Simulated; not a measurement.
**CuPd under changes of volume**

One of the cells (13.961 Å³/atom); the others are scaled copies at fixed shape and fractional positions:

```
Pd Cu
1.0
     1.51733   -2.19697    0.00000
     1.51733    2.19697    0.00000
     0.00000    0.00000    4.18800
Pd Cu
1 1
Direct
  0.50000 0.50000 0.50000
  0.00000 0.00000 0.00000
```

The cell comes from a database or a generator and needn't be the stable form of this composition.

- Program: an electronic-structure code
- Functional: LDA
- Potentials or basis: built-in PAW
- Cutoff: 420 eV (not typed: the program's choice for these potentials)
- k mesh: 11 × 11 × 7
- Occupations: fermi-dirac, width 0.05 eV
- Spin: no spin polarisation

| volume (Å³/atom) | energy over the lowest point (meV/atom) | pressure (GPa) |
| --- | --- | --- |
| 13.123 | 0.00 | -4.6 |
| 13.402 | ? | ? |
| 13.682 | 27.99 | -11.2 |
| 13.961 | 49.84 | -13.8 |
| 14.240 | 76.02 | -16.1 |
| 14.519 | 105.97 | -18.2 |
| 14.798 | 139.19 | -19.9 |

Task: What does the run at 13.402 Å³/atom give?

Result: Energy over the lowest point 11.14 meV/atom; pressure -8.1 GPa.

Worked out: A Birch-Murnaghan fit of order 3 (a polynomial in V^(-2/3)) to the other rows has its minimum at 12.81 Å³/atom, just outside them, with B0 = V·E''(V) = 202 GPa and B' = 5.3 at fixed shape and positions, which overstates the stiffness. It gives 11.09 meV/atom at 13.402 Å³/atom, against the run's 11.14, and -dE/dV = -8.1 GPa, against -8.1.

Energies are extrapolated to zero smearing.

Caveats: the PAW data sets come from PBE, with cores solved anew for the run's functional, which leaves a small shift of forces and pressure.

Run times: 7 timed runs behind this (LDA single point; inputs of 2 atoms) took 2.9 to 4.3 s of wall time each (median 3 s), on 2 threads of Arm Neoverse V1. Launch command: `dft run input.yaml --threads 2 --pin off --max-ram 5632MiB --backend cpu --events-out ev --progress --plain --runs-dir out`. The hosts were shared with other jobs. The program was a development build.
